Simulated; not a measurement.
Tl:

```
CELL_PARAMETERS angstrom
3.50864 0.00000 0.00000
-1.75432 3.03857 0.00000
0.00000 0.00000 11.26560
ATOMIC_POSITIONS crystal
Tl 0.66667 0.33333 0.75000
Tl 0.00000 0.00000 0.50000
Tl 0.33333 0.66667 0.25000
Tl 0.00000 0.00000 0.00000
```

Base run:

| Property | Result |
| --- | --- |
| Program | unnamed code |
| Functional | PBEsol |
| Potentials or basis | all-electron LAPW, scalar-relativistic |
| Cutoff | 147 eV |
| Density cutoff | 590 eV |
| Basis error allowed | 0.002 eV/atom |
| k mesh | 9 × 9 × 3 |
| Occupations | fermi-dirac, width 0.05 eV |
| Spin | no spin polarisation |

Its results: pressure -1.7 GPa.

Q: After a change of settings the same cell gave: pressure -3.3 GPa. Which change was it?
A. functional from PBEsol to LDA
B. functional from PBEsol to r2SCAN
C. basis error allowed from 0.002 eV/atom to 0.001 eV/atom
D. functional from PBEsol to PBE

A: A.

LDA binds more tightly than PBEsol, so the same cell stands under less pressure.

Not every run made on this cell is shown here.

Timing: 5 timed runs behind this (inputs of 4 atoms) took 21 to 29 s of wall time each (median 25 s), on 2 threads of AMD EPYC 7R13 (Zen 3) or Arm Neoverse V1. The hosts were shared with other jobs. The program was a development build.
